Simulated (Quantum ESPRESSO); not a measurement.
TiSe:

```xyz
4
Lattice="3.5590 0.0000 0.0000 -1.7795 3.0822 0.0000 0.0000 0.0000 6.2200" Properties=species:S:1:pos:R:3 pbc="T T T"
Se    1.7795    1.0274    4.6650
Se    0.0000    2.0548    1.5550
Ti    0.0000    0.0000    3.1100
Ti    0.0000    0.0000    0.0000
```

```yaml
Program: Quantum ESPRESSO 7.5
Task: single point
Functional: PBE
Potentials_or_basis: SSSP 1.3 efficiency PBE
Cutoff: 748 eV
Density_cutoff: 5987 eV
k_mesh: 9 × 9 × 5
Occupations: fermi-dirac, width 0.05 eV
Spin: no spin polarisation
```

On this cell: pressure 4.6 GPa; largest force under 0.003 eV/Å; band gap on the k mesh none (metal or under the smearing width).

The same run follows on a disturbed copy (atoms moved at random, drawn with an rms of 0.05 Å):

```xyz
4
Lattice="3.5590 0.0000 0.0000 -1.7795 3.0822 0.0000 0.0000 0.0000 6.2200" Properties=species:S:1:pos:R:3 pbc="T T T"
Se    1.7339    1.0438    4.6463
Se    0.0132    2.0339    1.5431
Ti    0.0049   -0.0145    3.1325
Ti   -0.0560    0.0188   -0.0079
```

What changes?

The energy (extrapolated to zero smearing) moves by +7.6 meV/atom; pressure 4.8 GPa; largest force 0.477 eV/Å; band gap on the k mesh none (metal or under the smearing width).

Forces on the atoms (eV/Å):
```
Se   0.228 -0.155  0.220
Se  -0.317  0.191  0.120
Ti  -0.255  0.147 -0.375
Ti   0.344 -0.183  0.036
```

Stress tensor (GPa, compression positive):
```
 0.79  0.99  0.10
 0.99  2.04 -0.06
 0.10 -0.06 11.51
```

Run times: of two timed runs behind this (PBE single point; inputs of 4 atoms), the shorter took 74 s of wall time and the longer 5.7 min, on one thread of Arm Neoverse V1. Launch command: `OMP_NUM_THREADS=1 pw.x -in pw.in > pw.out`. The hosts were shared, so the times are rough.
